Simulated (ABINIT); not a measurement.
NbRh: single point with PBE

Crystal: NbRh.

```
Rh Nb
1.0
     2.84200    0.00000    0.00000
     0.00000    2.84200    0.00000
     0.00000    0.00000    3.80900
Rh Nb
1 1
Direct
  0.50000 0.50000 0.50000
  0.00000 0.00000 0.00000
```

* Program: ABINIT 10.8.3 (patched build)
* Task: single point
* Functional: PBE
* Potentials or basis: JTH PAW PBE v2.0
* Cutoff: 435 eV
* k mesh: 9 × 9 × 7
* Occupations: methfessel-paxton, width 0.1 eV
* Spin: no spin polarisation

```yaml
Pressure: 6.7 GPa
Band_gap_on_the_k_mesh: none (metal or under the smearing width)
Valence_electrons_inside_the_program's_atomic_spheres: Rh 14.95; Nb 10.18
```

Stress tensor (GPa, compression positive):
```
5.37 0.00 0.00
0.00 5.37 0.00
0.00 0.00 9.43
```

Levels at points of the mesh, in eV from the Fermi level:
| k point | band 11 | band 12 | band 13 | band 14 | band 15 | band 16 | band 17 | band 18 | band 19 |
| --- | --- | --- | --- | --- | --- | --- | --- | --- | --- |
| (0.00, 0.00, 0.00) | -5.00 | -2.25 | -2.25 | -0.92 | -0.69 | 1.23 | 4.19 | 4.21 | 4.50 |

Run time: 24 s on 1 thread of Intel(R) Xeon(R) Platinum 8488C (Sapphire Rapids), on a shared host, peak memory 0.11 GiB.
